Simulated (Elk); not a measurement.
# LiCl in Elk: the effect of hybridc

Crystal: LiCl.

```xyz
2
Lattice="0.0000 2.5648 2.5648 2.5648 0.0000 2.5648 2.5648 2.5648 0.0000" Properties=species:S:1:pos:R:3 pbc="T T T"
Cl    2.5648    2.5648    2.5648
Li    0.0000    0.0000    0.0000
```

Alike in all runs:

| Item | Value |
| --- | --- |
| Program | Elk 11.2.3 (patched build) |
| Task | single point |
| Functional | PBE hybrid |
| Potentials or basis | APW+lo light |
| rgkmax | 7 |
| k mesh | 4 × 4 × 4 |
| Occupations | fermi-dirac, width 0.05 eV |
| Spin | no spin polarisation |

```tsv
hybridc	gap on the mesh (eV)
0.05	?
0.15	7.68
0.25	8.58
0.4	9.93
0.6	11.73
```

Question: What does the run with hybridc 0.05 give?

Answer: gap on the mesh 6.79 eV.

Worked out: A straight line through the other rows of the gap on the mesh, of slope 9 eV per unit of hybridc, extrapolates to 6.78 eV, against the run's 6.79.

Caveats: all runs use coarse meshes; the basis is light, so values aren't converged; the mesh is coarse for exact exchange, which widens gaps; totals and gaps of exact exchange converge slowly with the mesh.

A k mesh can miss the band edges.

Cost: 5 timed runs behind this (inputs of 2 atoms) needed 42 to 74 s of wall time each (median 63 s), on 2 threads of Arm Neoverse V2. Launch command: `OMP_NUM_THREADS=2 elk`. The hosts were shared with other jobs, which can slow a run.
